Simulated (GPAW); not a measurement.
# TaS2 (P6_3/mmc) in GPAW: notebook, part 2 of 2

GPAW 26.7.0.

## Step 3: Band structure, PW91, spin-orbit coupling, no magnetisation

Input file run.py:

```python
import numpy as np
from ase.dft.bandgap import bandgap
from ase.io import write
from ase.spacegroup import crystal
from ase.units import GPa
from gpaw import GPAW, PW, setup_paths
from gpaw.spinorbit import soc_eigenstates

setup_paths.insert(0, '.')

# Ta 2b
# S 4f
atoms = crystal(['Ta', 'S'],
                basis=[[0.0, 0.0, 0.75],
                       [0.3333333333, 0.6666666667, 0.37346722]],
                spacegroup=194, setting=1,  # P6_3/mmc
                cellpar=[3.33852022, 3.33852022, 12.55107349, 90.0, 90.0, 120.0],
                primitive_cell=True)

calc = GPAW(mode=PW(600),
            xc='GGA_X_PW91+GGA_C_PW91',
            kpts={'size': (6, 6, 2), 'gamma': True},
            occupations={'name': 'fermi-dirac', 'width': 0.05},
            nbands=45,
            convergence={'density': 1e-05, 'energy': 1e-05},
            maxiter=150,
            txt='gpaw.txt')
atoms.calc = calc
energy = atoms.get_potential_energy()
forces = atoms.get_forces()
stress = atoms.get_stress()
calc.write('gs.gpw')
write('result.traj', atoms)
print(f'Energy: {energy:.6f} eV')
print('Forces (eV/A):')
print(forces.round(4))
print('Stress (GPa):', (stress / GPa).round(3))
print('Fermi level:', round(calc.get_fermi_level(), 4), 'eV')
print(f'Gap: {bandgap(calc)[0]:.4f} eV, direct: {bandgap(calc, direct=True)[0]:.4f} eV')

path = atoms.cell.bandpath('GMKGALHA,LM,KH', npoints=100, eps=1e-4)
bs_calc = calc.fixed_density(kpts=path, symmetry='off', nbands=70,
                             convergence={'bands': 'CBM+6.0', 'eigenstates': 1e-6}, txt='bands.txt')
bs = bs_calc.band_structure()
bs.write('bs.json')
print(f'Gap on the path: {bandgap(bs_calc)[0]:.4f} eV')

soc = soc_eigenstates(bs_calc, theta=0, phi=0)
np.savetxt('soc_bands.dat', soc.eigenvalues(), fmt='%.4f')
mesh = soc_eigenstates('gs.gpw', theta=0, phi=0)
np.savetxt('soc_mesh.dat', mesh.eigenvalues(), fmt='%.4f')
print('Fermi level with spin-orbit coupling:', round(mesh.fermi_level, 4), 'eV')
```

Potentials or basis: PAW data sets generated in the run's folder for this functional, pw.

Launch:

```sh
$ gpaw-setup -f GGA_X_PW91+GGA_C_PW91 S Ta
$ OMP_NUM_THREADS=1 python run.py
```

gpaw.txt:

```text
__  _  _
 | _ |_)|_||  |
 |__||  | ||/\| - 26.7.0

Input parameters:
  mode=PW(ecut=600.0),
  convergence={'density': 1e-05, 'energy': 1e-05},
  kpts=MonkhorstPack(size=(6, 6, 2), gamma=True),
  maxiter=150,
  nbands=45,
  occupations=Occupations(name='fermi-dirac', width=0.05),
  xc=XC(name='GGA_X_PW91+GGA_C_PW91')

Diagonalizing LCAO Hamiltonian
Converting LCAO to pw mode

            S

       Ta
            S

         S

       Ta
         S

Atoms  # Å, Bohr magnetons
|   | symbol |         x |        y |         z |    initial magnetic moments |
|---|--------|-----------|----------|-----------|-----------------------------|
| 0 |     Ta |  0.000000 | 0.000000 |  9.413305 | ( 0.0000,  0.0000,  0.0000) |
| 1 |     Ta |  0.000000 | 0.000000 |  3.137768 | ( 0.0000,  0.0000,  0.0000) |
| 2 |      S | -0.000000 | 1.927496 |  4.687415 | ( 0.0000,  0.0000,  0.0000) |
| 3 |      S |  1.669260 | 0.963748 | 10.962951 | ( 0.0000,  0.0000,  0.0000) |
| 4 |      S |  1.669260 | 0.963748 |  7.863659 | ( 0.0000,  0.0000,  0.0000) |
| 5 |      S | -0.000000 | 1.927496 |  1.588122 | ( 0.0000,  0.0000,  0.0000) |

Unit cell  # Å
| periodic |         x |        y |         z |   lengths |     angles |
|----------|-----------|----------|-----------|-----------|------------|
|      yes |  3.338520 | 0.000000 |  0.000000 |  3.338520 |  90.000000 |
|      yes | -1.669260 | 2.891243 |  0.000000 |  3.338520 |  90.000000 |
|      yes |  0.000000 | 0.000000 | 12.551073 | 12.551073 | 120.000000 |

Number of symmetries: 12
Symmetry operations  # r_c * U_cc + t_c -> r_c
|    | kind |            matrix            |
|----|------|------------------------------|
|  0 |  σ   |  1, 1, 0,  0,-1, 0,  0, 0, 1 |
|  1 |  S6  |  1, 1, 0, -1, 0, 0,  0, 0,-1 |
|  2 |  E   |  1, 0, 0,  0, 1, 0,  0, 0, 1 |
|  3 |  C2  |  1, 0, 0, -1,-1, 0,  0, 0,-1 |
|  4 |  C2  |  0, 1, 0,  1, 0, 0,  0, 0,-1 |
|  5 |  C3  |  0, 1, 0, -1,-1, 0,  0, 0, 1 |
|  6 |  S6  |  0,-1, 0,  1, 1, 0,  0, 0,-1 |
|  7 |  σ   |  0,-1, 0, -1, 0, 0,  0, 0, 1 |
|  8 |  σ   | -1, 0, 0,  1, 1, 0,  0, 0, 1 |
|  9 |  i   | -1, 0, 0,  0,-1, 0,  0, 0,-1 |
| 10 |  C3  | -1,-1, 0,  1, 0, 0,  0, 0, 1 |
| 11 |  C2  | -1,-1, 0,  0, 1, 0,  0, 0,-1 |

BZ-sampling:
  Number of BZ points: 72
  Number of IBZ points: 14

  Monkhorst-Pack size: [6, 6, 2]
  Monkhorst-Pack shift: [0.08333333333333333, 0.08333333333333333, 0.25]

K-points  # in reciprocal-cell coordinates
|     |                                coordinates |     weight |
|-----|--------------------------------------------|------------|
|   0 | (  0.00000000,   0.00000000,   0.00000000) | 0.01388889 |
|   1 | (  0.00000000,   0.00000000,   0.50000000) | 0.01388889 |
|   2 | (  0.16666667,   0.00000000,   0.00000000) | 0.08333333 |
|   3 | (  0.16666667,   0.00000000,   0.50000000) | 0.08333333 |
|   4 | (  0.33333333,  -0.16666667,   0.00000000) | 0.08333333 |
|   5 | (  0.33333333,  -0.16666667,   0.50000000) | 0.08333333 |
|   6 | (  0.33333333,   0.00000000,   0.00000000) | 0.08333333 |
|   7 | (  0.33333333,   0.00000000,   0.50000000) | 0.08333333 |
|   8 | (  0.33333333,   0.33333333,   0.00000000) | 0.02777778 |
|   9 | (  0.33333333,   0.33333333,   0.50000000) | 0.02777778 |
| ... |                                            |            |
|  13 | (  0.50000000,   0.50000000,   0.50000000) | 0.04166667 |

Plane wave coefficients: 4095
Cutoff: 600.0 eV

Spin-components: 1 (collinear spins)
Bands:           45
Projectors:      32
Spin-degeneracy: 2
Datatype:        complex128

Parallelization:
  kpt:    1
  domain: 1
  band:   1

Density:
  Valence electrons: 50.0
  Components: 1
  Grid points: [20 20 72]
  Charge: 0.0  # |e|

Potential:
  Grid points: [20 20 72]

species:
  Ta:
    name:    Tantalum
    Z:       73.0
    valence: 13
    core:    60
    charge:  0.0  # [|e|]
    compensation charges:
      type: gauss
      rc: 0.42  # [Å]
      lmax: 2
    cutoffs:
      filter: 2.36  # [Å]
      core: 3.45  # [Å]
    projectors
    | kind |    occ | energy [eV] | rcut [Å] |
    |------|--------|-------------|----------|
    |   5s |  2.000 |     -72.851 |    1.365 |
    |   6s |  2.000 |      -5.479 |    1.365 |
    |   5p |  6.000 |     -39.477 |    1.349 |
    |   6p |  0.000 |      -1.441 |    1.349 |
    |   5d |  3.000 |      -3.657 |    1.307 |
    |    d |        |      23.555 |    1.307 |

    Using partial waves for Ta as LCAO basis

  S:
    name:    Sulfur
    Z:       16.0
    valence: 6
    core:    10
    charge:  0.0  # [|e|]
    compensation charges:
      type: gauss
      rc: 0.24  # [Å]
      lmax: 2
    cutoffs:
      filter: 1.77  # [Å]
      core: 1.66  # [Å]
    projectors
    | kind |    occ | energy [eV] | rcut [Å] |
    |------|--------|-------------|----------|
    |   3s |  2.000 |     -17.302 |    0.974 |
    |   3p |  4.000 |      -7.055 |    0.979 |
    |    s |        |       9.910 |    0.974 |
    |    p |        |      20.157 |    0.979 |
    |    d |        |       0.000 |    0.900 |

    Using partial waves for S as LCAO basis

Reference energy: -891879.861408  # eV

eigensolver:
  PPCG
  Converge bands: occupied
  niter=2

density mixing:
  MSR1-Mixer
  Pratt-step length: 0.05
  Maximum mixing coefficient: 0.75
  Old densities: 10
  SVD Regularization: 0.005
  Good broyden scale: 1.0
  Trust region scale: 1.0
  Backstep threshold: 4.0
  History deletion threshold: 6.0
  Fourier metric: weight=20.0, sigma=0.015

occupation numbers:
  Fermi-Dirac:
    width: 0.0500  # eV

poisson solver:
  ecut: 4800.0  # eV

xc functional:
  name: GGA_X_PW91+GGA_C_PW91 with 2 nearest neighbor stencil

convergence criteria:
- Maximum integral of absolute [dens]ity change: 1e-05 electrons / valence electron
- Maximum [total energy] change in last 3 cyles: 1e-05 eV / valence electron
- Maximum integral of absolute [eigenst]ate change: 4e-08 eV^2 / valence electron
maximum number of iterations: 150

SCF iterations
|iter     | |      energy | eigst |  dens |
|---------|-|-------------|-------|-------|
|iter:   1| |  -43.266906 | +0.38 |       |
|iter:   2| |  -43.267423 | -1.30 | -1.11 |
|iter:   3| |  -42.696161 | -1.28 | -1.17 |
|iter:   4| |  -42.535189 | -1.98 | -1.41 |
|iter:   5| |  -42.474597 | -2.22 | -1.72 |
|iter:   6| |  -42.526315 | -2.83 | -2.08 |
|iter:   7| |  -42.467989 | -3.21 | -1.97 |
|iter:   8| |  -42.468088 | -4.69 | -2.94 |
|iter:   9| |  -42.468106c| -5.81 | -3.46 |
|iter:  10| |  -42.468108c| -7.08 | -4.30 |
|iter:  11| |  -42.468107c| -7.75c| -4.82 |
|iter:  12| |  -42.468107c| -8.24c| -5.27c|

Converged in 12 steps
Energy contributions relative to reference atoms: (reference = -891879.861408)

Energy contributions:
  Kinetic:          38.872030
  Coulomb:         -43.182632
  Zero:             -0.064103
  External:          0.000000
  Xc:              -38.064631
  Entropy:          -0.057542
  Spinorbit:         0.000000
  ----------------------------
  Free energy:     -42.496878
  Extrapolated:    -42.468107

dipole moment: (-11.991491, -20.769872, -0.000012)  # |e|*Ang

Fermi level: 6.448
Eigenvalues  # (at kpt = [0.000, 0.000, 0.000])
| band index |      eig [eV] | occ [0-2] |
|------------|---------------|-----------|
|          0 |       -61.440 |     2.000 |
|        ... |               |           |
|         16 |         3.944 |     2.000 |
|         17 |         3.944 |     2.000 |
|         18 |         4.108 |     2.000 |
|         19 |         5.062 |     2.000 |
|         20 |         5.062 |     2.000 |
|         21 |         5.083 |     2.000 |
[... 8 lines left out ...]
|         30 |         9.753 |     0.000 |
|         31 |         9.753 |     0.000 |
|        ... |               |           |
|         44 |        18.271 |     0.000 |

No gap
No difference between direct/indirect transitions

Forces  # eV/Ang
|        x |        y |        z |
|----------|----------|----------|
| -0.00000 |  0.00000 | -0.00001 |  # Ta   0
|  0.00000 | -0.00000 |  0.00001 |  # Ta   1
| -0.00000 |  0.00000 |  0.27015 |  # S    2
|  0.00000 | -0.00000 |  0.27018 |  # S    3
| -0.00000 |  0.00000 | -0.27015 |  # S    4
|  0.00000 | -0.00000 | -0.27018 |  # S    5

Stress tensor  # eV/Ang^3
|         x |         y |         z |
|-----------|-----------|-----------|
| -0.005441 |  0.000000 |  0.000000 |
|  0.000000 | -0.005441 | -0.000000 |
|  0.000000 | -0.000000 | -0.019006 |

# Writing to gs.gpw (mode='')
```

What came out:

```
Free energy             : -42.4969 eV
Pressure                : 1.6 GPa
Largest force           : 0.270 eV/Å
Band gap along the path : none (metal or under the smearing width)
```

Forces on the atoms (eV/Å):
```
Ta   0.000  0.000  0.000
Ta   0.000  0.000  0.000
S    0.000  0.000  0.270
S    0.000  0.000  0.270
S    0.000  0.000 -0.270
S    0.000  0.000 -0.270
```

Levels at the corners of the path, in eV from the Fermi level:
```
point  band 44  band 45  band 46  band 47  band 48  band 49  band 50  band 51  band 52  band 53
    Γ    -1.31    -1.28    -1.28    -0.44    -0.44     0.72     0.72     1.60     1.60     3.07
    M    -1.38    -1.30    -1.30    -0.99    -0.99    -0.33    -0.33    -0.08    -0.08     3.41
    K    -2.45    -1.80    -1.80    -1.75    -1.75     0.48     0.48     0.84     0.84     2.24
    Γ    -1.31    -1.28    -1.28    -0.44    -0.44     0.72     0.72     1.60     1.60     3.07
    A    -1.42    -1.29    -1.29    -1.29    -1.29     1.31     1.31     1.31     1.31     3.13
    L    -1.60    -1.28    -1.28    -1.28    -1.28    -0.15    -0.15    -0.15    -0.15     3.41
    H    -2.61    -1.78    -1.78    -1.72    -1.72     0.49     0.49     0.86     0.86     2.25
    A    -1.42    -1.29    -1.29    -1.29    -1.29     1.31     1.31     1.31     1.31     3.13
    L    -1.60    -1.28    -1.28    -1.28    -1.28    -0.15    -0.15    -0.15    -0.15     3.41
    M    -1.38    -1.30    -1.30    -0.99    -0.99    -0.33    -0.33    -0.08    -0.08     3.41
    K    -2.45    -1.80    -1.80    -1.75    -1.75     0.48     0.48     0.84     0.84     2.24
    H    -2.61    -1.78    -1.78    -1.72    -1.72     0.49     0.49     0.86     0.86     2.25
```

Caveat: the k mesh is coarse (spacing up to 0.36 Å⁻¹), so the values aren't converged; spin-orbit coupling was added after a scalar SCF, so levels and gaps hold it while energy, forces, pressure and moments don't; this program's spin-orbit splittings come out too wide for heavy elements; this functional lacks dispersion, which binds the layers, so the pressure and a relaxed spacing across them are unreliable.
